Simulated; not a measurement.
CdS with arsenic replacing S — gradients around a point defect

Defect: arsenic replacing S, cell charge -1, 54 atoms; a supercell of CdS (zinc blende type, F-43m) built from an entry of the Crystallography Open Database (COD), with the ions relaxed around the defect (PBE).

Space group F-43m (No. 216); a = 17.4990 Å.

| site | Wyckoff | site symmetry | x | y | z |
| --- | --- | --- | --- | --- | --- |
| Cd1 | 16e | .3m | 0.4169 | 0.0831 | 0.4169 |
| Cd3 | 24g | 2.mm | 0.7500 | 0.0834 | 0.7500 |
| Cd5 | 48h | ..m | 0.7491 | 0.9165 | 0.5835 |
| Cd14 | 4d | -43m | 0.7500 | 0.7500 | 0.7500 |
| Cd18 | 16e | .3m | 0.0834 | 0.5834 | 0.9166 |
| As | 4a | -43m | 0.5000 | 0.0000 | 0.5000 |
| S29 | 48h | ..m | 0.6680 | 0.0003 | 0.6680 |
| S32 | 16e | .3m | 0.8334 | 0.8334 | 0.6666 |
| S36 | 16e | .3m | 0.1667 | 0.6667 | 0.8333 |
| S42 | 24f | 2.mm | 0.0000 | 0.6669 | 0.0000 |

One atom of each set is listed; the run and its k-mesh use a cell of 54 atoms with edges of 12.37, 12.37, 12.37 Å.

Method: Kohn–Sham DFT, PBE, plane waves and PAW, scalar-relativistic, 420 eV cutoff, Γ-centred 2×2×2 k-points, Fermi–Dirac smearing 0.01 eV, cell charge -1.

Conventions: |V_zz| ≥ |V_yy| ≥ |V_xx|, η = (V_xx − V_yy)/V_zz, C_Q = eQV_zz/h.

Moments used: Q(75As) = 311.0 mb; Q(33S) = -69.40 mb. A dash for C_Q marks nuclei without such a moment.

Q: What gradients do the nuclei at and around the defect feel?

A: The run is not spin-polarised.

```json
{"site": "As", "atoms alike": "1", "distance (Å)": "0.00", "V_zz (10²¹ V/m²)": "0.00", "η": "–", "C_Q (MHz)": "0"}
{"site": "Cd1", "atoms alike": "4", "distance (Å)": "2.52", "V_zz (10²¹ V/m²)": "-7.56", "η": "0.00", "C_Q (MHz)": "–"}
{"site": "S29", "atoms alike": "12", "distance (Å)": "4.16", "V_zz (10²¹ V/m²)": "-1.85", "η": "0.07", "C_Q (MHz)": "3.10"}
{"site": "Cd5", "atoms alike": "12", "distance (Å)": "4.82", "V_zz (10²¹ V/m²)": "-1.24", "η": "0.41", "C_Q (MHz)": "–"}
{"site": "S42", "atoms alike": "6", "distance (Å)": "5.83", "V_zz (10²¹ V/m²)": "-0.25", "η": "0.46", "C_Q (MHz)": "0.425"}
{"site": "Cd3", "atoms alike": "6", "distance (Å)": "6.36", "V_zz (10²¹ V/m²)": "1.46", "η": "0.24", "C_Q (MHz)": "–"}
{"site": "S36", "atoms alike": "4", "distance (Å)": "7.14", "V_zz (10²¹ V/m²)": "0.45", "η": "0.00", "C_Q (MHz)": "-0.753"}
{"site": "S32", "atoms alike": "4", "distance (Å)": "7.14", "V_zz (10²¹ V/m²)": "0.26", "η": "0.00", "C_Q (MHz)": "-0.440"}
{"site": "Cd18", "atoms alike": "4", "distance (Å)": "7.58", "V_zz (10²¹ V/m²)": "-0.10", "η": "0.00", "C_Q (MHz)": "–"}
{"site": "Cd14", "atoms alike": "1", "distance (Å)": "7.58", "V_zz (10²¹ V/m²)": "0.00", "η": "–", "C_Q (MHz)": "–"}
```

In the pure host every site is cubic and has no gradient, so all of these come from the defect and its images.

The impurity has 4 Cd at 2.52 Å.

The defect repeats with the cell of 54 atoms, so it feels its images. Cd3, S36, S32, Cd18 and Cd14 lie about as near to a second image as to the first, so V_zz and η there (zeros too) aren't those beside a lone defect. The relaxation keeps the site symmetry -43m of the start, so the impurity can't leave its site; a start off the site could end lower. A uniform background compensates the cell's charge. Without spin–orbit coupling (the program notes it for Cd) the gradients can shift by some per cent, and by up to a factor of two as the program warns. With a gap of 0.6 eV on this mesh, small gradients can still move by 0.1 × 10²¹ V/m² or more as the k-mesh gets denser.

The relaxation (3 steps) took 2.5 min of wall time (10 min of CPU time) and 6.8 GiB at its peak, on 4 threads of Arm Neoverse V2 (aarch64; 8 cores open to the job, memory cap 8.0 GiB, no GPU), a shared host with a load of 0.8 a core.
